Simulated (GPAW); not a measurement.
## GdCd in GPAW: convergence with plane-wave cutoff (eV)

GdCd:

```
CELL_PARAMETERS angstrom
3.75959 0.00000 0.00000
0.00000 3.75959 0.00000
0.00000 0.00000 3.75959
ATOMIC_POSITIONS crystal
Gd 0.50000 0.50000 0.50000
Cd 0.00000 0.00000 0.00000
```

The cell comes from a database or a generator and needn't be the stable form of this composition.

```yaml
Program: GPAW 26.7.0
Task: convergence study
Functional: r2SCAN
Potentials_or_basis: GPAW PAW data sets (gpaw-data 1.2.1)
Cutoff: 300 eV
Basis: pw
k_mesh: 6 × 6 × 6
Occupations: fermi-dirac, width 0.05 eV
Spin: collinear spin, ferromagnetic start
Starting_moments: "[7.0, 0.0] μB"
```

These are the settings of the first run; the series varies plane-wave cutoff (eV), with any setting tied to it.

Hardware: 1 thread of Arm Neoverse V1, with other jobs on the host.

**Question.** The values tried are 300, 350, 400, 500, 600, 700, 800, 1000, 1200, loosest first. From which on does the pressure stay within 0.1 GPa of the tightest run that finished?

**Answer.** From 800 on.

| plane-wave cutoff (eV) | energy less the tightest run, at zero smearing (meV/atom) | pressure (GPa) | largest site moment (μB) | SCF cycles | CPU time (s) | peak memory (GiB) |
| --- | --- | --- | --- | --- | --- | --- |
| 300 | 382.43 | -3.25 | 7.08 | 21 | 80 | 1 |
| 350 | 251.37 | -4.01 | 7.09 | 22 | 160 | 1 |
| 400 | 132.60 | -3.40 | 7.09 | 20 | 150 | 1 |
| 500 | 24.57 | -0.83 | 7.10 | 20 | 130 | 1 |
| 600 | 13.12 | -0.22 | 7.10 | 20 | 280 | 1.1 |
| 700 | 6.75 | -0.33 | 7.10 | 21 | 290 | 1.1 |
| 800 | 2.56 | -0.18 | 7.10 | 21 | 280 | 1.1 |
| 1000 | 1.23 | -0.19 | 7.10 | 21 | 490 | 1.1 |
| 1200 | 0.00 | -0.15 | 7.10 | 21 | 500 | 1.2 |

Against the tightest run, the largest site moment stays within 0.02 μB from 300 on. Not settled before the last step: the energy (to 1 meV/atom). The tightest run that finished is the yardstick and may itself not be fully converged.

Caveat, for the tightest run too: one-centre terms of the f shell are cut off; the PAW data sets were made with another functional, which shifts forces and pressure a little. The state reached can hang on the start; a lower one may exist.
